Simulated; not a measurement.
Crystal: ZrSeS.

```xyz
3
Lattice="3.7500 0.0000 0.0000 -1.8750 3.2476 0.0000 0.0000 0.0000 6.2348" Properties=species:S:1:pos:R:3 pbc="T T T"
Zr    0.0000    0.0000    0.0780
Se    1.8750    1.0825    4.6972
S     0.0000    2.1651    1.4596
```

The cell comes from a database or a generator and needn't be the stable form of this composition.

| Property | Result |
| --- | --- |
| Program | unnamed code |
| Task | relaxation of cell and atoms |
| Functional | PBEsol |
| Potentials or basis | built-in PAW |
| Cutoff | 420 eV (not typed: the program's choice for these potentials) |
| k mesh | 8 × 8 × 5 |
| Occupations | fermi-dirac, width 0.05 eV |
| Spin | no spin polarisation |

At the start: volume 25.31 Å³/atom.

Problem. How do energy, volume and symmetry change on relaxing?

Solution. It ends after 7 steps and the volume is 23.57 Å³/atom (-6.9 %); space group P3m1 (No. 156, to 0.05 Å).

The path:
```tsv
step	energy change (eV)	largest force (eV/Å)	volume (Å³)
1	0.0000	0.1776	75.93
2	-0.0076	0.0295	69.66
3	-0.0282	0.0392	72.07
4	-0.0294	0.0138	71.47
5	-0.0301	0.0140	70.40
6	-0.0302	0.0033	70.71
7	-0.0297	0.0033	70.71
```

Final structure:
```cif
data_structure
_symmetry_space_group_name_H-M 'P 1'
_symmetry_Int_Tables_number 1
_cell_length_a 3.6802
_cell_length_b 3.6802
_cell_length_c 6.0281
_cell_angle_alpha 90.000
_cell_angle_beta 90.000
_cell_angle_gamma 120.000
_cell_volume 70.71
loop_
_atom_site_label
_atom_site_type_symbol
_atom_site_fract_x
_atom_site_fract_y
_atom_site_fract_z
_atom_site_occupancy
Zr1 Zr 0.00000 0.00000 0.01326 1
Se1 Se 0.66667 0.33333 0.74173 1
S1 S 0.33333 0.66667 0.24501 1
```

Caveat: the plane-wave basis is chosen anew once the cell has moved, so the energies of steps on either side of that aren't comparable; this functional lacks dispersion, which binds the layers, so the pressure and a relaxed spacing across them are unreliable; the PAW data sets come from PBE, with cores solved anew for the run's functional, which leaves a small shift of forces and pressure.

Timing: the PBEsol cell relaxation behind this (3 atoms in its input) took 90 s on 2 threads of Intel Xeon at 2.5 GHz (Skylake/Cascade Lake), with a peak memory of 0.46 GiB. Launch command: `dft run input.yaml --threads 2 --pin off --max-ram 5632MiB --backend cpu --events-out ev --progress --plain --runs-dir out`. The host was shared with other jobs. The program was a development build.
